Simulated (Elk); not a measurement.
# Sn (Im-3m) in Elk: settings compared

One crystal, Sn, is run at these levels: PBE, PBEsol; tasks: single point.

Program: Elk 11.2.3 (patched build). These are calculated values, not measurements. Logs are shortened: lines on timing, memory, paths and dates and some standing lists are left out, and cuts for length are marked.

## Step 1: The crystal as given

It takes space group Im-3m (No. 229, cubic). Conventional cell: a = 3.789 Å, b = 3.789 Å, c = 3.789 Å, α = 90.00°, β = 90.00°, γ = 90.00°. Around Sn (site symmetry m-3m) lie 8 Sn at 3.28 Å.

This isn't the form of Sn at room conditions, which is tetragonal (white tin).

## Step 2: Single point, PBE

Input file elk.in:

```
tasks
  0
  33
  43
  53

xctype
  20

rgkmax
  10.0

gmaxvr
  20.0

lmaxapw
  10

lmaxo
  8

nrmtscf
  1.5

nxlo
  2

lorbcnd
  .true.

nempty
  8

epspot
  1e-06

epsengy
  1e-05

maxscl
  120

stype
  3

swidth
  0.001837466

tforce
  .true.

plot3d
  0 0 0
  1 0 0
  0 1 0
  0 0 1
  17 17 17

tshift
  .false.

sppath
  './'

avec
  -3.58037303981 3.58037303981 3.58037303981
  3.58037303981 -3.58037303981 3.58037303981
  3.58037303981 3.58037303981 -3.58037303981

atoms
  1
  'Sn.in'
  1
  0.0000000000 0.0000000000 0.0000000000   0.000 0.000 0.000

ngridk
  10 10 10
```

Input file Sn.in:

```
 'Sn'                                       : spsymb
 'tin'                                      : spname
  -50.0000                                  : spzn
   216395.0922                              : spmass
  0.282843E-06    2.6000    49.2770    600    : rminsp, rmt, rmaxsp, nrmt
  17                                        : nstsp
   1   0   1   2.00000  T                   : nsp, lsp, ksp, occsp, spcore
   2   0   1   2.00000  T
   2   1   1   2.00000  T
   2   1   2   4.00000  T
   3   0   1   2.00000  T
   3   1   1   2.00000  T
   3   1   2   4.00000  T
   3   2   2   4.00000  T
   3   2   3   6.00000  T
   4   0   1   2.00000  T
   4   1   1   2.00000  F
   4   1   2   4.00000  F
   4   2   2   4.00000  F
   4   2   3   6.00000  F
   5   0   1   2.00000  F
   5   1   1   1.00000  F
   5   1   2   1.00000  F
   1                                        : apword
    0.1500   0  F                           : apwe0, apwdm, apwve
   0                                        : nlx
   5                                        : nlorb
   0   2                                    : lorbl, lorbord
    0.1500   0  F                           : lorbe0, lorbdm, lorbve
    0.1500   1  F
   1   2                                    : lorbl, lorbord
    0.1500   0  F                           : lorbe0, lorbdm, lorbve
    0.1500   1  F
   2   2                                    : lorbl, lorbord
    0.1500   0  F                           : lorbe0, lorbdm, lorbve
    0.1500   1  F
   1   2                                    : lorbl, lorbord
    0.1500   0  F                           : lorbe0, lorbdm, lorbve
   -3.1993   0  T
   2   2                                    : lorbl, lorbord
    0.1500   0  F                           : lorbe0, lorbdm, lorbve
   -0.9327   0  T
```

Potentials or basis: APW+lo converged.

Command:

```
$ OMP_NUM_THREADS=2 elk
```

INFO.OUT:

```text
┌─────────────────────────┐
│ Elk code version 11.2.3 │
└─────────────────────────┘

All units are atomic (Hartree, Bohr, etc.)

┌─────────────────────────────────────────────────┐
│ Ground-state run starting from atomic densities │
└─────────────────────────────────────────────────┘

Lattice vectors :
  -3.580373040       3.580373040       3.580373040
   3.580373040      -3.580373040       3.580373040
   3.580373040       3.580373040      -3.580373040

Reciprocal lattice vectors :
  0.2729782647E-16  0.8774484163      0.8774484163
  0.8774484163      0.2729782647E-16  0.8774484163
  0.8774484163      0.8774484163      0.2729782647E-16

Unit cell volume      :    183.5882263
Brillouin zone volume :    1.351122664

Muffin-tin inner radius fraction :   0.1000000000E-01

Nuclei treated as point charges

Species : 1 (Sn)
 parameters loaded from : Sn.in
 name : tin
 nuclear charge    :   -50.00000000
 electronic charge :    50.00000000
 atomic mass :    216395.0922
 muffin-tin radius :    2.600000000
 number of radial points in muffin-tin :    897
 inner part over the whole radius :   0.9999503718E-02
 number on inner part of muffin-tin    :    646
 approximate nuclear radius :   0.8828114845E-04
 number of mesh points to nuclear radius :    336
 atomic positions (lattice), magnetic fields (Cartesian) :
  1 :   0.00000000  0.00000000  0.00000000    0.00000000  0.00000000  0.00000000

Total number of atoms per unit cell :    1
Total muffin-tin volume :    73.62217664
 ratio of muffin-tin to unit cell volume :   0.4010179635

Spin treatment :
 spin-unpolarised

Number of Bravais lattice symmetries :   48
Number of crystal symmetries         :   48
Crystal has inversion symmetry
Real symmetric eigensolver will be used

k-point grid :     10    10    10
k-point offset :    0.000000000       0.000000000       0.000000000
k-point set is reduced with full crystal symmetry group
Total number of k-points :       47

Muffin-tin radius times maximum |G+k| :    10.00000000
 using average radius
Maximum |G+k| for APW functions       :    3.846153846
Maximum (1/2)|G+k|²                   :    7.396449704
Maximum |G| for potential and density :    20.00000000
Constant for pseudocharge density :   13
 order of it for each species :   20
 order of it for pair densities of each species (exact exchange by exxq0 0: 22) :   19
Radial integration step length :    1

G-vector grid sizes :     40    40    40
Number of G-vectors :    24835

Maximum angular momentum used for
 APW functions            :   10
 outer part of muffin-tin :    8
 inner part of muffin-tin :    2

Total nuclear charge    :   -50.00000000
Total core charge       :    30.00000000
Total valence charge    :    20.00000000
Total excess charge     :    0.000000000
Total electronic charge :    50.00000000

Effective Wigner radius, rₛ :   0.9570370201

Number of empty states         :      8
Total number of valence states :     19
Total number of core states    :     30

Conduction state local-orbitals added automatically
Third-order local-orbitals added for an l without core states : F
Total number of local-orbitals :    114

Exchange-correlation functional :     20     0     0
 Perdew-Burke-Ernzerhof, Phys. Rev. Lett. 77, 3865 (1996)
 gradient requirement :    1
 generalised gradient approximation (GGA)

Smearing type :    3
[... 16 lines left out ...]

Energies :
 Fermi                       :     0.13604861216650
 sum of occupied eigenvalues :     -3735.0480736626
 electron kinetic            :      6504.3712988922
 core electron kinetic       :      6268.3687085956
 Coulomb                     :     -12518.426579054
 Coulomb potential           :     -10020.161235304
 nuclear-nuclear             :     -635.27483886529
 electron-nuclear            :     -13758.849579175
 Madelung                    :     -7508.3459614019
 xc potential                :     -219.25813725081
 exchange                    :     -162.60942880197
 correlation                 :     -2.7035334947738
 electron entropic           :    -0.25423049995428E-03
 total energy                :     -6179.3684966890

Density of states at Fermi energy :    23.49785407
 (states/Hartree/unit cell)

Estimated indirect band gap :   0.1490357885E-02
 from k-point 32 to k-point 45
Estimated direct band gap   :   0.3034729058E-01
 at k-point 46

Charges :
 core                        :    30.00000000
 valence                     :    20.00000000
 interstitial                :    1.998978280
 muffin-tins (core leakage)
  species : 1 (Sn)
   atom 1                    :    48.00102172     (  0.6611801169E-04)
 total in muffin-tins        :    48.00102172
 total calculated charge     :    49.99994895
 total charge                :    50.00000000
 error                       :   0.5105072332E-04

┌─────────────────┐
│ Loop number : 2 │
└─────────────────┘

Energies :
 Fermi                       :     0.13704483734355
 sum of occupied eigenvalues :     -3735.0145651857
 electron kinetic            :      6504.1656441406
 core electron kinetic       :      6268.2277843292
 Coulomb                     :     -12518.438499226
 Coulomb potential           :     -10020.148872639
 nuclear-nuclear             :     -635.27483886529
 electron-nuclear            :     -13758.883421847
 Madelung                    :     -7508.3640629071
 xc potential                :     -219.03133668755
 exchange                    :     -162.61022420154
 correlation                 :     -2.7035354618323
 electron entropic           :    -0.25446254269895E-03
 total energy                :     -6179.5868692118

Density of states at Fermi energy :    23.51380672
 (states/Hartree/unit cell)

Estimated indirect band gap :   0.1477917297E-02
 from k-point 32 to k-point 45
Estimated direct band gap   :   0.3031687962E-01
 at k-point 46

Charges :
 core                        :    30.00000000
 valence                     :    20.00000000
 interstitial                :    1.998474998
 muffin-tins (core leakage)
  species : 1 (Sn)
   atom 1                    :    48.00152500     (  0.6609308875E-04)
 total in muffin-tins        :    48.00152500
 total calculated charge     :    49.99994899
 total charge                :    50.00000000
 error                       :   0.5101147586E-04

RMS change in Kohn-Sham potential (target) :   0.8452447452E-01 (  0.1000000000E-05)
Absolute change in total energy (target)   :   0.2183725228     (  0.1000000000E-04)

[... 12 loops left out; their totals and residuals stand in TOTENERGY.OUT and RMSDVS.OUT ...]

┌──────────────────┐
│ Loop number : 15 │
└──────────────────┘

Energies :
 Fermi                       :     0.25681541003377
 sum of occupied eigenvalues :     -3729.8564675870
 electron kinetic            :      6505.0586603989
 core electron kinetic       :      6268.1726496901
 Coulomb                     :     -12518.792069980
 Coulomb potential           :     -10019.129415877
 nuclear-nuclear             :     -635.27483886529
 electron-nuclear            :     -13760.328212244
 Madelung                    :     -7509.2273620412
 xc potential                :     -215.78571210846
 exchange                    :     -162.64751704960
 correlation                 :     -2.7032876325933
 electron entropic           :    -0.26780103311190E-03
 total energy                :     -6179.0844820642

Density of states at Fermi energy :    24.06738192
 (states/Hartree/unit cell)

Estimated indirect band gap :   0.3190217703E-02
 from k-point 11 to k-point 4
Estimated direct band gap   :   0.2773423504E-01
 at k-point 46

Charges :
 core                        :    30.00000000
 valence                     :    20.00000000
 interstitial                :    1.956294585
 muffin-tins (core leakage)
  species : 1 (Sn)
   atom 1                    :    48.04370541     (  0.6462443857E-04)
 total in muffin-tins        :    48.04370541
 total calculated charge     :    49.99995195
 total charge                :    50.00000000
 error                       :   0.4804551304E-04

RMS change in Kohn-Sham potential (target) :   0.7141760235E-08 (  0.1000000000E-05)
Absolute change in total energy (target)   :   0.7786756214E-05 (  0.1000000000E-04)

Convergence targets achieved

┌──────────────────┐
│ Loop number : 16 │
└──────────────────┘

Energies :
 Fermi                       :     0.25681541386004
 sum of occupied eigenvalues :     -3729.8564674091
 electron kinetic            :      6505.0586604580
 core electron kinetic       :      6268.1726496804
 Coulomb                     :     -12518.792070028
 Coulomb potential           :     -10019.129415896
 nuclear-nuclear             :     -635.27483886529
 electron-nuclear            :     -13760.328212304
 Madelung                    :     -7509.2273620803
 xc potential                :     -215.78571197109
 exchange                    :     -162.64751705012
 correlation                 :     -2.7032876326231
 electron entropic           :    -0.26780103373405E-03
 total energy                :     -6179.0844820541

Density of states at Fermi energy :    24.06738200
 (states/Hartree/unit cell)

Estimated indirect band gap :   0.3190217630E-02
 from k-point 11 to k-point 4
Estimated direct band gap   :   0.2773423494E-01
 at k-point 46

Charges :
 core                        :    30.00000000
 valence                     :    20.00000000
 interstitial                :    1.956294587
 muffin-tins (core leakage)
  species : 1 (Sn)
   atom 1                    :    48.04370541     (  0.6462443779E-04)
 total in muffin-tins        :    48.04370541
 total calculated charge     :    49.99995195
 total charge                :    50.00000000
 error                       :   0.4804551229E-04

┌──────────────────────────────┐
│ Self-consistent loop stopped │
└──────────────────────────────┘

Wrote STATE.OUT

Warning : forces can be off the total's slope at a low rgkmax or by a GGA

Forces :
 species :    1 (Sn)
  atom :    1
   Hellmann-Feynman          :     0.00000000    0.00000000   -0.00000000
   IBS                       :     0.00000000    0.00000000    0.00000000
   total force               :     0.00000000    0.00000000    0.00000000
   total magnitude           :     0.00000000
```

Wall time 19 s (2 threads of Arm Neoverse V2, shared host); peak memory 0.11 GiB.

Results:

```yaml
Free_energy: -168141.4545 eV
Band_gap_on_the_k_mesh: none (metal or under the smearing width)
Density_of_states_at_the_Fermi_level: 0.88 states/eV per cell
```

## Step 3: Single point, PBE (cell strained at random at fixed volume)

Input file elk.in:

```
tasks
  0

xctype
  20

rgkmax
  10.0

gmaxvr
  20.0

lmaxapw
  10

lmaxo
  10

nrmtscf
  1.5

nxlo
  2

lorbcnd
  .true.

nempty
  8

epspot
  1e-06

epsengy
  1e-05

maxscl
  120

stype
  3

swidth
  0.001837466

tforce
  .true.

sppath
  './'

avec
  -3.54877338122 3.58745229554 3.60984555011
  3.58030913079 -3.53342313591 3.58735214005
  3.56667853625 3.55132829094 -3.55581639048

atoms
  1
  'Sn.in'
  1
  0.0096000000 0.0063090000 -0.0032590000   0.000 0.000 0.000

ngridk
  10 10 10
```

Sn.in is that of step 2.

Potentials or basis: APW+lo converged.

Command:

```
$ OMP_NUM_THREADS=2 elk
```

Run time: 2.8 min. Hardware: 2 threads of Arm Neoverse V2, shared host; peak memory 0.19 GiB.

It converged, with:

| Item | Value |
| --- | --- |
| Free energy | -168141.4551 eV |
| Band gap on the k mesh | none (metal or under the smearing width) |
| Density of states at the Fermi level | 0.87 states/eV per cell |

Levels at points of the mesh, in eV from the Fermi level:
```
           k point  band 7  band 8  band 9  band 10  band 11  band 12  band 13  band 14
(0.00, 0.00, 0.00)  -21.40  -21.40  -11.04     7.81     8.04     8.13    12.02    12.14
(0.50, 0.00, 0.00)  -21.40  -21.32   -6.51    -4.42     3.78     5.56     8.11     8.36
(0.00, 0.50, 0.00)  -21.40  -21.32   -6.46    -4.41     3.74     5.57     8.06     8.39
(0.50, 0.50, 0.00)  -21.40  -21.31   -6.30    -4.36     3.51     5.41     7.74     8.31
(0.00, 0.00, 0.50)  -21.40  -21.32   -6.38    -4.38     3.62     5.41     7.93     8.22
(0.50, 0.00, 0.50)  -21.41  -21.31   -6.33    -4.37     3.59     5.52     7.87     8.39
(0.00, 0.50, 0.50)  -21.41  -21.31   -6.27    -4.35     3.54     5.47     7.85     8.30
(0.50, 0.50, 0.50)  -21.33  -21.33   -2.44    -0.57    -0.42    -0.33     3.84     3.90
```

## Step 4: Single point, PBEsol

Input file elk.in:

```
tasks
  0
  33
  43
  53

xctype
  22

rgkmax
  10.0

gmaxvr
  20.0

lmaxapw
  10

lmaxo
  8

nrmtscf
  1.5

nxlo
  2

lorbcnd
  .true.

nempty
  8

epspot
  1e-06

epsengy
  1e-05

maxscl
  120

stype
  3

swidth
  0.001837466

tforce
  .true.

plot3d
  0 0 0
  1 0 0
  0 1 0
  0 0 1
  17 17 17

tshift
  .false.

sppath
  './'

avec
  -3.58037303981 3.58037303981 3.58037303981
  3.58037303981 -3.58037303981 3.58037303981
  3.58037303981 3.58037303981 -3.58037303981

atoms
  1
  'Sn.in'
  1
  0.0000000000 0.0000000000 0.0000000000   0.000 0.000 0.000

ngridk
  10 10 10
```

Sn.in is that of step 3.

Command:

```
$ OMP_NUM_THREADS=2 elk
```

It took 19 s on 2 threads of Arm Neoverse V2, shared host; peak memory 0.11 GiB.

Results (log left out):

- Free energy: -168067.0212 eV
- Band gap on the k mesh: none (metal or under the smearing width)
- Density of states at the Fermi level: 0.89 states/eV per cell

Levels at points of the mesh, in eV from the Fermi level:
```csv
k point,band 7,band 8,band 9,band 10,band 11,band 12,band 13,band 14
"(0.00, 0.00, 0.00)",-21.30,-21.30,-11.06,7.98,7.98,7.98,12.13,12.13
"(0.50, 0.00, 0.00)",-21.30,-21.21,-6.39,-4.39,3.63,5.46,7.98,8.28
"(0.50, 0.50, 0.50)",-21.24,-21.24,-2.47,-0.44,-0.44,-0.44,3.87,3.87
```

## Step 5: Single point, PBEsol (cell strained at random at fixed volume)

Input file elk.in:

```
tasks
  0

xctype
  22

rgkmax
  10.0

gmaxvr
  20.0

lmaxapw
  10

lmaxo
  10

nrmtscf
  1.5

nxlo
  2

lorbcnd
  .true.

nempty
  8

epspot
  1e-06

epsengy
  1e-05

maxscl
  120

stype
  3

swidth
  0.001837466

tforce
  .true.

sppath
  './'

avec
  -3.54877338122 3.58745229554 3.60984555011
  3.58030913079 -3.53342313591 3.58735214005
  3.56667853625 3.55132829094 -3.55581639048

atoms
  1
  'Sn.in'
  1
  0.0096000000 0.0063090000 -0.0032590000   0.000 0.000 0.000

ngridk
  10 10 10
```

Sn.in is that of step 4.

Command:

```
$ OMP_NUM_THREADS=2 elk
```

Wall time 2.8 min (2 threads of Arm Neoverse V2, shared host); peak memory 0.19 GiB.

The run converged. Its results:

```
Free energy                          : -168067.0218 eV
Band gap on the k mesh               : none (metal or under the smearing width)
Density of states at the Fermi level : 0.88 states/eV per cell
```

Levels at points of the mesh, in eV from the Fermi level:
| k point | band 7 | band 8 | band 9 | band 10 | band 11 | band 12 | band 13 | band 14 |
| --- | --- | --- | --- | --- | --- | --- | --- | --- |
| (0.00, 0.00, 0.00) | -21.29 | -21.29 | -11.05 | 7.80 | 8.03 | 8.12 | 12.03 | 12.15 |
| (0.50, 0.00, 0.00) | -21.29 | -21.21 | -6.51 | -4.42 | 3.78 | 5.55 | 8.12 | 8.38 |
| (0.00, 0.50, 0.00) | -21.30 | -21.21 | -6.47 | -4.41 | 3.74 | 5.56 | 8.06 | 8.41 |
| (0.50, 0.50, 0.00) | -21.30 | -21.20 | -6.31 | -4.35 | 3.51 | 5.40 | 7.74 | 8.33 |
| (0.00, 0.00, 0.50) | -21.30 | -21.21 | -6.39 | -4.38 | 3.61 | 5.40 | 7.93 | 8.24 |
| (0.50, 0.00, 0.50) | -21.30 | -21.21 | -6.33 | -4.37 | 3.59 | 5.51 | 7.87 | 8.41 |
| (0.00, 0.50, 0.50) | -21.30 | -21.20 | -6.28 | -4.35 | 3.54 | 5.46 | 7.86 | 8.32 |
| (0.50, 0.50, 0.50) | -21.23 | -21.22 | -2.46 | -0.56 | -0.41 | -0.33 | 3.85 | 3.91 |

## Step 6: Overview

```csv
level,cell,tasks,lmaxo,tshift,gap on the mesh (eV)
PBE,as given,"[0, 33, 43, 53]",8,no,none
PBE,cell strained at random at fixed volume,[0],10,-,none
PBEsol,as given,"[0, 33, 43, 53]",8,no,none
PBEsol,cell strained at random at fixed volume,[0],10,-,none
```

Alike in all rows: task single point; potentials or basis APW+lo converged; no spin polarisation; k mesh 10 × 10 × 10; smearing fermi-dirac 0.05 eV; rgkmax 10.

Compare energies only between runs with the same functional and basis.
